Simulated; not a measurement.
**Te2Au under pressure**

All numbers below come from DFT PBEsol, scalar-relativistic, plane waves, PAW. (420 eV cutoff, 12×12×8 k-mesh, Gaussian smearing of 0.10 eV, no spin polarisation)

The relaxed crystal:

```yaml
crystal:
  lattice:
    - [3.59751, -2.07823, 0.00164]
    - [3.59751, 2.07823, 0.00164]
    - [-0.00123, 0.00000, 5.08351]
  atoms:
    - { symbol: Te, position: [0.66632, 0.66632, 0.71091] }
    - { symbol: Te, position: [0.33368, 0.33368, 0.28909] }
    - { symbol: Au, position: [0.00000, 0.00000, 0.00000] }
```

Cell and atoms are relaxed at each pressure within the symmetry of the start, at zero temperature, so transitions that lower the symmetry aren't seen. The k-mesh given is that at zero pressure and may differ at others. a, b and c are the lengths of the cell vectors above.

A cell with an odd number of electrons and no spin polarisation is a metal by construction and may be lower with spin. Spin–orbit coupling is left out, which can shift energies with elements as heavy as these.

Pressures computed: -2, 2, 5, 10, 20, 40 GPa.

(1) At which pressure does the cell have a = 3.980, b = 3.980 and c = 4.698 Å?

Answers

(1) About 20 GPa, where V/V0 = 0.848.

Cost: 7 of the runs behind this (inputs of 3 atoms) took 88 s to 5.5 min of wall time each (median 2.5 min), on one thread of AMD EPYC 9R45 (Zen 5) or Arm Neoverse V2. Among them: PBEsol cell relaxation, 88 s. The hosts were shared, and the program was a development build.
